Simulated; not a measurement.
The system is MnS.

```
Mn S
1.0
     1.83000    1.05655    2.97092
    -1.83000    1.05655    2.97092
     0.00000   -2.11310    2.97092
Mn S
1 1
Direct
  0.00000 0.00000 0.00000
  0.50000 0.50000 0.50000
```

The cell is a database's computed one.

| Item | Value |
| --- | --- |
| Program | unnamed code |
| Task | relaxation of cell and atoms |
| Functional | LDA |
| Potentials or basis | built-in PAW |
| Cutoff | 420 eV (not typed: the program's choice for these potentials) |
| k mesh | 7 × 7 × 7 |
| Occupations | fermi-dirac, width 0.05 eV |
| Spin | collinear spin, ferromagnetic start |
| Starting moments | [4.0, 0.0] μB |

At the start: volume 17.23 Å³/atom.

Problem. How do energy, volume and symmetry change on relaxing?

Solution. It ends after 7 steps and the volume is 13.62 Å³/atom (-21.0 %); space group Fm-3m (No. 225, to 0.05 Å); moment 3.41 μB per cell.

Step by step:
| step | energy change (eV) | largest force (eV/Å) | volume (Å³) |
| --- | --- | --- | --- |
| 1 | 0.0000 | 0.0000 | 34.47 |
| 2 | -0.1952 | 0.0000 | 30.94 |
| 3 | -0.2803 | 0.0000 | 26.51 |
| 4 | -0.2851 | 0.0000 | 27.62 |
| 5 | -0.2873 | 0.0000 | 27.11 |
| 6 | -0.2875 | 0.0000 | 27.23 |
| 7 | -0.2864 | 0.0000 | 27.23 |

Final structure:
```
Mn S
1.0
     1.68851    0.97486    2.75732
    -1.68851    0.97486    2.75732
     0.00000   -1.94972    2.75732
Mn S
1 1
Direct
  0.00000 0.00000 0.00000
  0.50000 0.50000 0.50000
```

Caveat: the volume moved by over 15 %; the plane-wave basis is chosen anew once the cell has moved, so the energies of steps on either side of that aren't comparable; a cell with one magnetic atom can't hold antiferromagnetic order, which such compounds often take; the PAW data sets come from PBE, with cores solved anew for the run's functional, which leaves a small shift of forces and pressure.

Time and hardware: the LDA cell relaxation behind this (2 atoms in its input) took 12 s on 2 threads of Arm Neoverse V2, with a peak memory of 0.32 GiB. Launch command: `dft run input.yaml --threads 2 --pin off --max-ram 5632MiB --backend cpu --events-out ev --progress --plain --runs-dir out`. The host was shared, and the program was a development build.
